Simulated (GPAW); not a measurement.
# YSb (Fm-3m) in GPAW: settings compared, part 2 of 2

GPAW 26.7.0. Earlier steps stand in the parts before.

## (4) Relaxation of cell and atoms, RPBE+D4

Contents of run.py:

```python
from ase import Atoms
from ase.calculators.mixing import SumCalculator
from ase.filters import FrechetCellFilter
from ase.io import write
from ase.optimize import LBFGS
from dftd4.ase import DFTD4
from gpaw import GPAW, PW

atoms = Atoms(['Sb', 'Y'],
              cell=[[0.0, 3.095, 3.095],
                    [3.095, 0.0, 3.095],
                    [3.095, 3.095, 0.0]],
              scaled_positions=[[0.0, 0.0, 0.0],
                                [0.5, 0.5, 0.5]],
              pbc=True)

calc = GPAW(mode=PW(600),
            xc='RPBE',
            kpts={'size': (8, 8, 8), 'gamma': True},
            occupations={'name': 'fermi-dirac', 'width': 0.05},
            nbands=24,
            convergence={'density': 1e-05, 'forces': 0.0001},
            maxiter=150,
            txt='gpaw.txt')
atoms.calc = SumCalculator([calc, DFTD4(method='rpbe')])
opt = LBFGS(FrechetCellFilter(atoms), trajectory='relax.traj', logfile='-')
done = opt.run(fmax=0.05, steps=60)
calc.write('gs.gpw')
write('result.traj', atoms)
print('Converged:', done)
print('Cell:', atoms.cell.cellpar().round(4))
print('Volume:', round(atoms.get_volume(), 4))
print(atoms.get_scaled_positions().round(5))
```

Potentials or basis: the program's PAW data sets (release 1.2.1) made for this functional, pw.

The run is started by

```console
> OMP_NUM_THREADS=1 python run.py
```

gpaw.txt:

```text
__  _  _
 | _ |_)|_||  |
 |__||  | ||/\| - 26.7.0

Input parameters:
  mode=PW(ecut=600.0),
  convergence={'density': 1e-05, 'forces': 0.0001},
  kpts=MonkhorstPack(size=(8, 8, 8), gamma=True),
  maxiter=150,
  nbands=24,
  occupations=Occupations(name='fermi-dirac', width=0.05),
  xc=XC(name='RPBE')

Diagonalizing LCAO Hamiltonian
Converting LCAO to pw mode

                Y

       Sb

Atoms  # Å, Bohr magnetons
|   | symbol |        x |        y |        z |    initial magnetic moments |
|---|--------|----------|----------|----------|-----------------------------|
| 0 |     Sb | 0.000000 | 0.000000 | 0.000000 | ( 0.0000,  0.0000,  0.0000) |
| 1 |      Y | 3.095000 | 3.095000 | 3.095000 | ( 0.0000,  0.0000,  0.0000) |

Unit cell  # Å
| periodic |        x |        y |        z |  lengths |    angles |
|----------|----------|----------|----------|----------|-----------|
|      yes | 0.000000 | 3.095000 | 3.095000 | 4.376991 | 60.000000 |
|      yes | 3.095000 | 0.000000 | 3.095000 | 4.376991 | 60.000000 |
|      yes | 3.095000 | 3.095000 | 0.000000 | 4.376991 | 60.000000 |

Number of symmetries: 48
Symmetry operations  # r_c * U_cc + t_c -> r_c
|    | kind |            matrix            |
|----|------|------------------------------|
|  0 |  σ   |  1, 0, 0,  1, 0,-1,  1,-1, 0 |
|  1 |  C2  |  1, 0, 0,  1,-1, 0,  1, 0,-1 |
|  2 |  E   |  1, 0, 0,  0, 1, 0,  0, 0, 1 |
|  3 |  σ   |  1, 0, 0,  0, 0, 1,  0, 1, 0 |
|  4 |  C4  |  1, 0,-1,  1, 0, 0,  1,-1, 0 |
|  5 |  S6  |  1, 0,-1,  1,-1, 0,  1, 0, 0 |
|  6 |  σ   |  1, 0,-1,  0, 1,-1,  0, 0,-1 |
|  7 |  C3  |  1, 0,-1,  0, 0,-1,  0, 1,-1 |
|  8 |  S6  |  1,-1, 0,  1, 0, 0,  1, 0,-1 |
|  9 |  C4  |  1,-1, 0,  1, 0,-1,  1, 0, 0 |
| 10 |  C3  |  1,-1, 0,  0,-1, 1,  0,-1, 0 |
| 11 |  σ   |  1,-1, 0,  0,-1, 0,  0,-1, 1 |
| 12 |  σ   |  0, 1, 0,  1, 0, 0,  0, 0, 1 |
| 13 |  C4  |  0, 1, 0,  0, 1,-1, -1, 1, 0 |
| 14 |  C3  |  0, 1, 0,  0, 0, 1,  1, 0, 0 |
| 15 |  S6  |  0, 1, 0, -1, 1, 0,  0, 1,-1 |
| 16 |  C2  |  0, 1,-1,  1, 0,-1,  0, 0,-1 |
| 17 |  σ   |  0, 1,-1,  0, 1, 0, -1, 1, 0 |
| 18 |  S4  |  0, 1,-1,  0, 0,-1,  1, 0,-1 |
| 19 |  C4  |  0, 1,-1, -1, 1, 0,  0, 1, 0 |
| 20 |  C3  |  0, 0, 1,  1, 0, 0,  0, 1, 0 |
| 21 |  σ   |  0, 0, 1,  0, 1, 0,  1, 0, 0 |
| 22 |  S6  |  0, 0, 1,  0,-1, 1, -1, 0, 1 |
| 23 |  C4  |  0, 0, 1, -1, 0, 1,  0,-1, 1 |
| 24 |  S4  |  0, 0,-1,  1, 0,-1,  0, 1,-1 |
| 25 |  C3  |  0, 0,-1,  0, 1,-1,  1, 0,-1 |
| 26 |  C2  |  0, 0,-1,  0,-1, 0, -1, 0, 0 |
| 27 |  S6  |  0, 0,-1, -1, 0, 0,  0,-1, 0 |
| 28 |  S4  |  0,-1, 1,  1,-1, 0,  0,-1, 0 |
| 29 |  C4  |  0,-1, 1,  0, 0, 1, -1, 0, 1 |
| 30 |  C2  |  0,-1, 1,  0,-1, 0,  1,-1, 0 |
| 31 |  σ   |  0,-1, 1, -1, 0, 1,  0, 0, 1 |
| 32 |  C3  |  0,-1, 0,  1,-1, 0,  0,-1, 1 |
| 33 |  S6  |  0,-1, 0,  0, 0,-1, -1, 0, 0 |
| 34 |  S4  |  0,-1, 0,  0,-1, 1,  1,-1, 0 |
| 35 |  C2  |  0,-1, 0, -1, 0, 0,  0, 0,-1 |
| 36 |  C2  | -1, 1, 0,  0, 1, 0,  0, 1,-1 |
| 37 |  S6  | -1, 1, 0,  0, 1,-1,  0, 1, 0 |
| 38 |  S4  | -1, 1, 0, -1, 0, 1, -1, 0, 0 |
| 39 |  C3  | -1, 1, 0, -1, 0, 0, -1, 0, 1 |
| 40 |  S6  | -1, 0, 1,  0, 0, 1,  0,-1, 1 |
| 41 |  C2  | -1, 0, 1,  0,-1, 1,  0, 0, 1 |
| 42 |  C3  | -1, 0, 1, -1, 1, 0, -1, 0, 0 |
| 43 |  S4  | -1, 0, 1, -1, 0, 0, -1, 1, 0 |
| 44 |  C2  | -1, 0, 0,  0, 0,-1,  0,-1, 0 |
| 45 |  i   | -1, 0, 0,  0,-1, 0,  0, 0,-1 |
| 46 |  σ   | -1, 0, 0, -1, 1, 0, -1, 0, 1 |
| 47 |  C2  | -1, 0, 0, -1, 0, 1, -1, 1, 0 |

BZ-sampling:
  Number of BZ points: 512
  Number of IBZ points: 29
[... 190 lines left out ...]
Stress tensor  # eV/Ang^3
|         x |         y |         z |
|-----------|-----------|-----------|
| -0.011985 |  0.000000 |  0.000000 |
|  0.000000 | -0.011985 |  0.000000 |
|  0.000000 |  0.000000 | -0.011985 |

Forces  # eV/Ang
|        x |        y |       z |
|----------|----------|---------|
|  0.00000 | -0.00000 | 0.00000 |  # Sb   0
| -0.00000 |  0.00000 | 0.00000 |  # Y    1

Diagonalizing LCAO Hamiltonian
Converting LCAO to pw mode

                Y

       Sb

Atoms  # Å, Bohr magnetons
|   | symbol |         x |        y |        z |    initial magnetic moments |
|---|--------|-----------|----------|----------|-----------------------------|
| 0 |     Sb | -0.000000 | 0.000000 | 0.000000 | ( 0.0000,  0.0000,  0.0000) |
| 1 |      Y |  3.086874 | 3.086874 | 3.086874 | ( 0.0000,  0.0000,  0.0000) |

Unit cell  # Å
| periodic |        x |        y |        z |  lengths |    angles |
|----------|----------|----------|----------|----------|-----------|
|      yes | 0.000001 | 3.086874 | 3.086874 | 4.365499 | 59.999988 |
|      yes | 3.086874 | 0.000001 | 3.086874 | 4.365499 | 59.999988 |
|      yes | 3.086874 | 3.086874 | 0.000001 | 4.365499 | 59.999988 |

Number of symmetries: 12
Symmetry operations  # r_c * U_cc + t_c -> r_c
|    | kind |            matrix            |
|----|------|------------------------------|
|  0 |  E   |  1, 0, 0,  0, 1, 0,  0, 0, 1 |
|  1 |  σ   |  1, 0, 0,  0, 0, 1,  0, 1, 0 |
|  2 |  σ   |  0, 1, 0,  1, 0, 0,  0, 0, 1 |
|  3 |  C3  |  0, 1, 0,  0, 0, 1,  1, 0, 0 |
|  4 |  C3  |  0, 0, 1,  1, 0, 0,  0, 1, 0 |
|  5 |  σ   |  0, 0, 1,  0, 1, 0,  1, 0, 0 |
|  6 |  C2  |  0, 0,-1,  0,-1, 0, -1, 0, 0 |
|  7 |  S6  |  0, 0,-1, -1, 0, 0,  0,-1, 0 |
[... 198 lines left out ...]
Stress tensor  # eV/Ang^3
|         x |         y |         z |
|-----------|-----------|-----------|
| -0.015188 | -0.000000 | -0.000000 |
| -0.000000 | -0.015188 | -0.000000 |
| -0.000000 | -0.000000 | -0.015188 |

Forces  # eV/Ang
|       x |       y |        z |
|---------|---------|----------|
| 0.00000 | 0.00000 |  0.00000 |  # Sb   0
| 0.00000 | 0.00000 | -0.00000 |  # Y    1

Interpolating wave functions to new cell

                Y

       Sb

Atoms  # Å, Bohr magnetons
|   | symbol |        x |        y |        z |    initial magnetic moments |
|---|--------|----------|----------|----------|-----------------------------|
| 0 |     Sb | 0.000000 | 0.000000 | 0.000000 | ( 0.0000,  0.0000,  0.0000) |
| 1 |      Y | 3.060337 | 3.060337 | 3.060337 | ( 0.0000,  0.0000,  0.0000) |

Unit cell  # Å
| periodic |        x |        y |        z |  lengths |    angles |
|----------|----------|----------|----------|----------|-----------|
|      yes | 0.000005 | 3.060334 | 3.060334 | 4.327966 | 59.999898 |
|      yes | 3.060334 | 0.000005 | 3.060334 | 4.327966 | 59.999898 |
|      yes | 3.060334 | 3.060334 | 0.000005 | 4.327966 | 59.999898 |

Number of symmetries: 12
Symmetry operations  # r_c * U_cc + t_c -> r_c
|    | kind |            matrix            |
|----|------|------------------------------|
|  0 |  E   |  1, 0, 0,  0, 1, 0,  0, 0, 1 |
|  1 |  σ   |  1, 0, 0,  0, 0, 1,  0, 1, 0 |
|  2 |  σ   |  0, 1, 0,  1, 0, 0,  0, 0, 1 |
|  3 |  C3  |  0, 1, 0,  0, 0, 1,  1, 0, 0 |
|  4 |  C3  |  0, 0, 1,  1, 0, 0,  0, 1, 0 |
|  5 |  σ   |  0, 0, 1,  0, 1, 0,  1, 0, 0 |
|  6 |  C2  |  0, 0,-1,  0,-1, 0, -1, 0, 0 |
|  7 |  S6  |  0, 0,-1, -1, 0, 0,  0,-1, 0 |
[... 139 lines left out ...]
SCF iterations
|iter     | |      energy | eigst |  dens |force |
|---------|-|-------------|-------|-------|------|
|iter:   1| |  -10.771720 | -0.93 |       |      |
|iter:   2| |  -10.766355 | -3.00 | -1.92 |      |
|iter:   3| |  -10.738132 | -2.87 | -1.96 |      |
|iter:   4| |  -10.738219 | -4.03 | -2.74 |      |
|iter:   5| |  -10.738414c| -4.91 | -3.14 |      |
|iter:   6| |  -10.738420c| -6.20 | -3.83 |      |
|iter:   7| |  -10.738419c| -7.63c| -4.41 |      |
|iter:   8| |  -10.738420c| -7.87c| -4.76 |      |
|iter:   9| |  -10.738420c| -8.16c| -5.23c|      |
|iter:  10| |  -10.738420c| -9.02c| -6.38c|-23.84c|

Converged in 10 steps
Energy contributions relative to reference atoms: (reference = -268389.099348)

Energy contributions:
  Kinetic:           5.850727
  Coulomb:          -5.701528
  Zero:             -0.035694
  External:          0.000000
  Xc:              -10.850674
  Entropy:          -0.002502
  Spinorbit:         0.000000
  ----------------------------
  Free energy:     -10.739671
  Extrapolated:    -10.738420
[... 31 lines left out ...]
Stress tensor  # eV/Ang^3
|         x |         y |         z |
|-----------|-----------|-----------|
| -0.026413 | -0.000000 | -0.000000 |
| -0.000000 | -0.026413 | -0.000000 |
| -0.000000 | -0.000000 | -0.026413 |

Forces  # eV/Ang
|        x |        y |        z |
|----------|----------|----------|
| -0.00000 |  0.00000 | -0.00000 |  # Sb   0
|  0.00000 | -0.00000 |  0.00000 |  # Y    1

# Writing to gs.gpw (mode='')
```

Results:

```yaml
Free_energy: -12.1186 eV
Relaxed_volume: 28.66 Å³/atom
Relaxed_cell: a = 4.328 Å, b = 4.328 Å, c = 4.328 Å, α = 60.00°, β = 60.00°, γ = 60.00°
Space_group_after_relaxing_to_0.05_Å: Fm-3m (No. 225)
Energy_gained_by_relaxing: 5.9 meV/atom
Ionic_steps: 3
Pressure_after_relaxing: 0.1 GPa
Band_gap_on_the_k_mesh: none (metal or under the smearing width)
Dispersion_energy_per_atom: -0.689 eV
```

Step by step:
```tsv
step	energy change (eV)	largest force (eV/Å)	pressure (GPa)	volume (Å³)
1	0.0000	0.0000	-1.99	59.29
2	-0.0050	0.0000	-1.54	58.83
3	-0.0119	0.0000	0.05	57.32
```

Final structure:
```yaml
crystal:
  lattice:
    - [0.00000, 3.06033, 3.06033]
    - [3.06033, 0.00000, 3.06033]
    - [3.06033, 3.06033, 0.00000]
  atoms:
    - { symbol: Sb, position: [0.00000, 0.00000, 0.00000] }
    - { symbol: Y, position: [0.50000, 0.50000, 0.50000] }
```

Levels at points of the mesh, in eV from the Fermi level:
| k point | band 9 | band 10 | band 11 | band 12 | band 13 | band 14 | band 15 | band 16 | band 17 | band 18 |
| --- | --- | --- | --- | --- | --- | --- | --- | --- | --- | --- |
| (0.00, 0.00, 0.00) | -22.81 | -9.94 | 0.78 | 0.78 | 0.78 | 1.14 | 1.14 | 1.14 | 1.74 | 1.74 |
| (0.50, 0.00, 0.00) | -22.80 | -8.39 | -4.27 | -1.83 | -1.83 | 3.02 | 3.02 | 3.31 | 3.45 | 6.22 |
| (0.50, 0.50, 0.00) | -22.85 | -8.72 | -2.96 | -0.74 | -0.74 | -0.47 | 2.60 | 3.14 | 3.72 | 3.72 |
| (0.50, 0.50, 0.50) | -22.80 | -8.39 | -4.27 | -1.83 | -1.83 | 3.02 | 3.02 | 3.31 | 3.45 | 6.22 |

Caveat: the real-space grid changes only in steps as the cell moves; pairwise dispersion overbinds metals, which lowers pressure and volume.

## (5) Summary

| level | potentials or basis | cell | optimizer | fmax | max steps | target pressure | gap on the mesh (eV) | pressure (GPa) | relaxed volume (Å³/atom) |
| --- | --- | --- | --- | --- | --- | --- | --- | --- | --- |
| PBEsol+D4 | PAW data sets generated in the run's folder for this functional, pw | relaxed | BFGS | 0.02 eV/Å | 40 | - | none | 0.0 | 27.99 |
| RPBE+D3(BJ) | the program's PAW data sets (release 1.2.1) made for this functional, pw | relaxed to 20 GPa | LBFGS | 0.02 eV/Å | 100 | 20 GPa | none | 20.0 | - |
| RPBE+D4 | the program's PAW data sets (release 1.2.1) made for this functional, pw | relaxed | LBFGS | 0.05 eV/Å | 60 | - | none | 0.1 | 28.66 |

Alike in all rows: task relaxation of cell and atoms; no spin polarisation; k mesh 8 × 8 × 8; cutoff (eV) 600; smearing fermi-dirac 0.05 eV.

Caveats: the real-space grid changes only in steps as the cell moves; pairwise dispersion overbinds metals, which lowers pressure and volume; the volume moved by over 15 % at a fixed basis, so the end points are rough (some runs).

Total energies depend on the potentials used, so only differences within one code and one set of settings carry meaning.
